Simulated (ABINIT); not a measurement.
Set up this calculation in ABINIT 10.8.3 (patched build), as the native input.

```yaml
Task: single point
Functional: PW91
Potentials_or_basis: JTH PAW PBE v2.0
Cutoff: 707 eV
k_mesh: 7 × 7 × 7
Occupations: fermi-dirac, width 0.05 eV
Spin: no spin polarisation
Fine-grid_cutoff: 1306.15 eV
```

InTe:

```
Te In
1.0
     3.88236    0.00000    0.00000
     0.00000    3.88236    0.00000
     0.00000    0.00000    3.88236
Te In
1 1
Direct
  0.50000 0.50000 0.50000
  0.00000 0.00000 0.00000
```

The cell comes from a database or a generator and needn't be the stable form of this composition.

The input as run:

run.abi

```
# Pseudopotentials
pp_dirpath "./"
pseudos "Te.GGA_PBE-JTH.xml, In.GGA_PBE-JTH.xml"

# Structure
acell 3*1.0
rprim
     7.3365895583     0.0000000000     0.0000000000
     0.0000000000     7.3365895583     0.0000000000
     0.0000000000     0.0000000000     7.3365895583
ntypat 2
znucl 52 49
natom 2
typat 1 2
xred
     0.5000000000     0.5000000000     0.5000000000
     0.0000000000     0.0000000000     0.0000000000

# Plane-wave basis
ecut 26.0
pawecutdg 48.0
pawxcdev 0

# k points
kptopt 1
ngkpt 7 7 7
nshiftk 1
shiftk 0.0 0.0 0.0

# Exchange and correlation
ixc -109134

# Bands and occupations
nband 14
occopt 3
tsmear 0.05 eV

# SCF cycle
nstep 100
tolvrs 1.0e-9

# Output
iomode 3
prtwf 0
prteig 0
prtebands 0
enunit 1
prtden 1
prtvha 1
prtvclmb 1
prtpot 1
```

Potentials or basis: JTH PAW PBE v2.0.

Launch:

```bash
$ abinit run.abi > log 2>&1
```

Results of the run:

The pressure is -0.1 GPa, the band gap on the k mesh is none (metal or under the smearing width) and the valence electrons inside the program's atomic spheres are Te 3.08; In 11.02.

Caveat: the PAW data sets were made with another functional, which shifts forces and pressure a little.

It took 35 s on 1 thread of Arm Neoverse N1, on a shared host, peak memory 0.13 GiB.
